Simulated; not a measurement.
YbP:

```
Yb P
1.0
     0.00000    2.77575    2.77575
     2.77575    0.00000    2.77575
     2.77575    2.77575    0.00000
Yb P
1 1
Direct
  0.50000 0.50000 0.50000
  0.00000 0.00000 0.00000
```

Base run:

- Program: an electronic-structure code
- Functional: PBE
- Potentials or basis: all-electron LAPW, scalar-relativistic
- Cutoff: 241 eV (chosen from the basis error)
- Basis error allowed: 0.001 eV/atom
- k mesh: 8 × 8 × 8
- Occupations: gaussian, width 0.021 eV
- Spin: collinear spin, ferromagnetic start
- Starting moments: [1.0, 0.0] μB

Its results: pressure 2.3 GPa; net moment 0.23 μB per cell.

Problem. The run is repeated on the same cell with these changes: functional from PBE to LDA; occupations from gaussian, width 0.021 eV to fermi-dirac, width 0.05 eV. What comes out?

Solution. Pressure -3.9 GPa; net moment 0.00 μB per cell.

Caveats: an open f shell can end in a state above the lowest; the starting moments weren't kept (some runs).

Wall times with 2 atoms in the input: PBE single point, 25 s; LDA band structure, 29 s. They ran on 2 threads of Intel Xeon Platinum 8259CL (Skylake/Cascade Lake). Each time covers all that its run computed. The hosts were shared, and the program was a development build.
